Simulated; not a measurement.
TaW:

```
CELL_PARAMETERS angstrom
1.61413 -2.30703 0.00000
1.61413 2.30703 0.00000
0.00000 0.00000 4.52140
ATOMIC_POSITIONS crystal
W 0.50000 0.50000 0.50000
Ta 0.00000 0.00000 0.00000
```

The cell comes from a database or a generator and needn't be the stable form of this composition.

Base run:

| Item | Value |
| --- | --- |
| Program | unnamed code |
| Functional | r2SCAN |
| Potentials or basis | all-electron LAPW, scalar-relativistic |
| Cutoff | 279 eV |
| Density cutoff | 1118 eV |
| Basis error allowed | 0.001 eV/atom |
| k mesh | 10 × 10 × 6 |
| Occupations | fermi-dirac, width 0.05 eV |
| Spin | no spin polarisation |

Its results: pressure -0.9 GPa.

Task: The run is repeated on the same cell with these changes: functional from r2SCAN to LDA. What comes out?

Result: Pressure -10.4 GPa.

Not every run made on this cell is shown here.

Wall times with 2 atoms in the input: LDA band structure, 81 s; r2SCAN band structure, 87 s. They ran on one thread of Arm Neoverse V2. The times give a sense of scale, and aren't a controlled comparison. The hosts were shared, so the times are rough. The program was a development build.
